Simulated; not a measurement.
# Ca2Si with Ag replacing Ca: a run for the field gradients

```yaml
crystal:
  lattice:
    - [0.0, 4.83215368, 9.02186365]
    - [7.60545113, 0.0, 9.02186365]
    - [7.60545113, 4.83215368, 0.0]
  atoms:
    - { symbol: Ag, position: [0.23970401, 0.83536596, 0.51029599] }
    - { symbol: Ca, position: [0.73970401, 0.33536596, 0.01029599] }
    - { symbol: Ca, position: [0.26029599, 0.66463404, 0.98970401] }
    - { symbol: Ca, position: [0.76029599, 0.16463404, 0.48970401] }
    - { symbol: Ca, position: [0.16463404, 0.26029599, 0.58536596] }
    - { symbol: Ca, position: [0.66463404, 0.76029599, 0.08536596] }
    - { symbol: Ca, position: [0.33536596, 0.23970401, 0.91463404] }
    - { symbol: Ca, position: [0.83536596, 0.73970401, 0.41463404] }
    - { symbol: Ca, position: [0.20474949, 0.97384049, 0.04525051] }
    - { symbol: Ca, position: [0.70474949, 0.47384049, 0.54525051] }
    - { symbol: Ca, position: [0.29525051, 0.52615951, 0.45474949] }
    - { symbol: Ca, position: [0.79525051, 0.02615951, 0.95474949] }
    - { symbol: Ca, position: [0.02615951, 0.29525051, 0.22384049] }
    - { symbol: Ca, position: [0.52615951, 0.79525051, 0.72384049] }
    - { symbol: Ca, position: [0.47384049, 0.20474949, 0.27615951] }
    - { symbol: Ca, position: [0.97384049, 0.70474949, 0.77615951] }
    - { symbol: Si, position: [0.050479365, 0.553530395, 0.199520635] }
    - { symbol: Si, position: [0.550479365, 0.053530395, 0.699520635] }
    - { symbol: Si, position: [0.449520635, 0.946469605, 0.300479365] }
    - { symbol: Si, position: [0.949520635, 0.446469605, 0.800479365] }
    - { symbol: Si, position: [0.446469605, 0.449520635, 0.803530395] }
    - { symbol: Si, position: [0.946469605, 0.949520635, 0.303530395] }
    - { symbol: Si, position: [0.053530395, 0.050479365, 0.696469605] }
    - { symbol: Si, position: [0.553530395, 0.550479365, 0.196469605] }
total_charge: -1
kpoints:
  mp_grids: { grid: [3, 3, 3] }
scf:
  occupations: { method: fermi_dirac, width: 0.01 }
  max_iter: 50
hamiltonian:
  xc: pbe
  pseudopotentials: { kind: paw }
output:
  forces: true
  stress: true
  populations: true
  efg: { quadrupole_moments_barn: { Ca: -0.0408 }, contact_densities: true }
```

```sh
dft run input.yaml --threads 1 --pin off --max-ram 3072MiB --backend cpu --events-out ev --progress --plain --runs-dir out
```

Problem. What happens when this input is run?

Solution. The program refused the input. The input holds a misspelt key. The program says:

```
Error: YAML parse error: error: line 33 column 3: unknown field `mp_grids`, expected one of mp_grid, list, band_path, initial_grid, further_shifts
  --> <input>:33:3
   |
31 | total_charge: -1
32 | kpoints:
33 |   mp_grids: { grid: [3, 3, 3] }
   |   ^ unknown field `mp_grids`, expected one of mp_grid, list, band_path, initial_grid, further_shifts
34 | scf:
35 |   occupations: { method: fermi_dirac, width: 0.01 }
   |
```

Against a sound input the change was `kpoints.mp_grid`: mp_grid → mp_grids; `scf.max_iter`: not typed → 50.

With the sound settings the run converges and gives V_zz (10²¹ V/m²) Ag -1.09 (η 0.96), Ca2 1.00 (η 0.15), Ca3 1.16 (η 0.23), Ca5 1.39 (η 0.35), Ca6 0.99 (η 0.12), Ca7 1.37 (η 0.79), among others; a site carries the number of its first atom in the input. The defect repeats with the cell of 24 atoms, so it feels its images: sites between two images don't show the values beside a lone defect, and zeros or small values of η there can come from the images' arrangement. Ca and Si carry a gradient in the pure host already, so the values there aren't the defect's effect alone. A uniform background compensates the cell's charge. Without spin–orbit coupling (the program notes it for Ag) the gradients can shift by some per cent, and by up to a factor of two, as the program warns. With a gap of 0.1 eV on this mesh, small gradients can still move by 0.1 × 10²¹ V/m² or more as the k-mesh gets denser. The neighbours have not yet relaxed around the defect (largest force 0.53 eV/Å), so a real crystal will differ.
